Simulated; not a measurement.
Crystal: AlAs.

```
CELL_PARAMETERS angstrom
0.00000 2.83040 2.83040
2.83040 0.00000 2.83040
2.83040 2.83040 0.00000
ATOMIC_POSITIONS crystal
As 0.75000 0.75000 0.75000
Al 0.00000 0.00000 0.00000
```

Base run:

```yaml
Program: an electronic-structure code
Functional: revPBE
Potentials_or_basis: built-in PAW
Cutoff: "420 eV (not typed: the program's choice for these potentials)"
k_mesh: 8 × 8 × 8
Occupations: fermi-dirac, width 0.05 eV
Spin: no spin polarisation
```

Its results: band gap on the k mesh 1.50 eV, indirect (least direct gap 2.15 eV); pressure 3.8 GPa.

Question: The run is repeated on the same cell with these changes: functional from revPBE to BPBE. What comes out?

Answer: Band gap on the k mesh 1.45 eV, indirect (least direct gap 2.06 eV); pressure 2.5 GPa.

Caveats: the PAW data sets come from PBE, with cores solved anew for the run's functional, which leaves a small shift of forces and pressure.

Wall times with 2 atoms in the input: BPBE band structure, 2.4 s; revPBE band structure, 3.9 s. They ran on 2 threads of Arm Neoverse V2. The times give a sense of scale, and aren't a controlled comparison. The hosts were shared, so the times are rough. The program was a development build.
